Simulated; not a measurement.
Here is a calculation.

run.py

```python
import json

import ase.io
import numpy as np

import dft as az

atoms = ase.io.read("CdTe.cif")
atoms.info.pop("occupancy", None)
atoms.set_initial_magnetic_moments([[0.354, 0.354, 0.0], [0.0, 0.0, 0.0]])

calculation = (
    az.Crystal.from_ase(atoms)
    .calculation()
    .kpoints(6, 6, 6)
    .functional("lda")
    .pseudopotentials(kind="paw_fr")
    .spin("noncollinear", soc=True)
    .occupations(method="gaussian", width=0.1)
    .density()
    .potential()
    .output_files(volumetric_format="npy")
    .electron_localization_function()
    .forces()
    .stress()
    .band_table(publish=True)
)
outcome = calculation.run(threads=2, events_out="events.jsonl")

report = outcome.report
for line in open("events.jsonl"):
    event = json.loads(line)
    if event["event"] == "scf_iter":
        d = event["data"]
        print(f"SCF {d['iter']:3d}  HF = {d['harris_foulkes_ev']:.6f} eV  dr2 = {d['dr2_ev']:.2e} eV")
    elif event["event"] in ("relax_step", "md_step"):
        d = event["data"]
        print(f"{event['event']} {d['step']:3d}  E = {d['lagrangian_ev']:.6f} eV")
np.set_printoptions(precision=5, suppress=True, linewidth=110)
print("converged:", report["converged"], "after", report["n_iterations"], "iterations")
print(f"free energy {report['free_energy_ev']:.6f} eV, Fermi level {report['fermi_energy_ev']:.4f} eV")
for key in ("band_edges_ev", "magnetization_mub", "site_moments_mub", "site_moments_nc_mub", "forces_ev_ang",
                "stress_gpa"):
    if report.get(key) is not None:
        print(key, np.array(report[key]), sep="\n")
```

The input CdTe.cif:

```cif
data_CdTe
_cell_length_a 4.53255447
_cell_length_b 4.53255447
_cell_length_c 4.53255447
_cell_angle_alpha 60.00000000
_cell_angle_beta 60.00000000
_cell_angle_gamma 60.00000000
_space_group_name_H-M_alt 'P1'
_space_group_name_Hall 'P 1'
_space_group_IT_number 1
loop_
_space_group_symop_operation_xyz
'x,y,z'
loop_
_atom_site_label
_atom_site_type_symbol
_atom_site_symmetry_multiplicity
_atom_site_Wyckoff_symbol
_atom_site_fract_x
_atom_site_fract_y
_atom_site_fract_z
_atom_site_occupancy
Te1 Te 1 a 0.7381900000 0.7502170000 0.7604240000 1
Cd1 Cd 1 a -0.0188330000 -0.0127770000 0.0540910000 1
```

Potentials or basis: built-in PAW.

Launch:

```bash
$ python run.py
```

(1) Estimate the band gap on the k mesh.

(2) What does it give for the net moment?

(3) Predict the absolute moment.

## Answers

(1) 0.28 eV, direct.

(2) 0.00 μB per cell.

(3) 0.00 μB per cell.

Caveat: the starting moments weren't kept.

The run behind this (2 atoms in its input) took 1.8 min on 2 threads of AMD EPYC 9R14 (Zen 4). The host was shared with other jobs. The program was a development build.
